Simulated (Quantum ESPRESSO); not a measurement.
Here is a Quantum ESPRESSO 7.5 calculation.

The input pw.in:

```
&CONTROL
  calculation = 'scf'
  prefix = 'pwscf'
  outdir = './tmp'
  pseudo_dir = './pseudo'
  tprnfor = .true.
  tstress = .true.
  disk_io = 'low'
/
&SYSTEM
  ibrav = 0
  nat = 2
  ntyp = 2
  ecutwfc = 36
  ecutrho = 216
  nbnd = 18
  input_dft = 'pbesol'
  occupations = 'smearing'
  smearing = 'fd'
  degauss = 0.01469973
  vdw_corr = 'grimme-d3'
  dftd3_version = 3
/
&ELECTRONS
  conv_thr = 4d-10
  electron_maxstep = 120
  mixing_beta = 0.5
/
ATOMIC_SPECIES
Ti    47.8670 Ti.LDA_PW-JTH.UPF
Au   196.9666 Au.LDA_PW-JTH.UPF
CELL_PARAMETERS angstrom
   3.2540000000    0.0000000000    0.0000000000
   0.0000000000    3.2540000000    0.0000000000
   0.0000000000    0.0000000000    3.2540000000
ATOMIC_POSITIONS angstrom
Ti     1.5324839255    1.6658017047    1.6186960523
Au     0.0945160745    3.2151982953    0.0083039477
K_POINTS automatic
8 8 8 0 0 0
```

pp_density.in

```
&INPUTPP
  prefix = 'pwscf'
  outdir = './tmp'
  filplot = 'density.dat'
  plot_num = 0
/
&PLOT
  nfile = 1
  filepp(1) = 'density.dat'
  iflag = 3
  output_format = 6
  fileout = 'density.cube'
/
```

Contents of pp_potential.in:

```
&INPUTPP
  prefix = 'pwscf'
  outdir = './tmp'
  filplot = 'potential.dat'
  plot_num = 11
/
&PLOT
  nfile = 1
  filepp(1) = 'potential.dat'
  iflag = 3
  output_format = 6
  fileout = 'potential.cube'
/
```

File nscf.in:

```
&CONTROL
  calculation = 'nscf'
  prefix = 'pwscf'
  outdir = './tmp'
  pseudo_dir = './pseudo'
  disk_io = 'low'
/
&SYSTEM
  ibrav = 0
  nat = 2
  ntyp = 2
  ecutwfc = 36
  ecutrho = 216
  nbnd = 18
  input_dft = 'pbesol'
  occupations = 'tetrahedra_opt'
  vdw_corr = 'grimme-d3'
  dftd3_version = 3
/
&ELECTRONS
  conv_thr = 1d-08
  electron_maxstep = 120
  mixing_beta = 0.5
/
ATOMIC_SPECIES
Ti    47.8670 Ti.LDA_PW-JTH.UPF
Au   196.9666 Au.LDA_PW-JTH.UPF
CELL_PARAMETERS angstrom
   3.2540000000    0.0000000000    0.0000000000
   0.0000000000    3.2540000000    0.0000000000
   0.0000000000    0.0000000000    3.2540000000
ATOMIC_POSITIONS angstrom
Ti     1.5324839255    1.6658017047    1.6186960523
Au     0.0945160745    3.2151982953    0.0083039477
K_POINTS automatic
12 12 12 0 0 0
```

File projwfc.in:

```
&PROJWFC
  prefix = 'pwscf'
  outdir = './tmp'
  filpdos = 'p'
  Emin = 0
  Emax = 25
  DeltaE = 0.05
/
```

Potentials or basis: JTH 2.0 LDA.

The run is started by

```bash
$ OMP_NUM_THREADS=1 pw.x -in pw.in > pw.out
$ OMP_NUM_THREADS=1 pp.x -in pp_density.in > pp_density.out
$ OMP_NUM_THREADS=1 pp.x -in pp_potential.in > pp_potential.out
$ OMP_NUM_THREADS=1 pw.x -in nscf.in > nscf.out
$ OMP_NUM_THREADS=1 projwfc.x -in projwfc.in > projwfc.out
```

(1) Estimate the pressure.

(2) What does it give for the largest force?

## Answers

(1) -4.3 GPa.

(2) 0.514 eV/Å.

Caveat: the potentials were made for another functional, which shifts forces and pressure; the cutoff is low for these files, which shifts pressure and relaxed volume; pairwise dispersion overbinds metals, which lowers pressure and volume.

Timing: the Quantum ESPRESSO run behind this (2 atoms in its input) needed 4.5 min of wall time on one thread of Intel Xeon 6975P-C (Granite Rapids). The host was shared, so the time is rough.
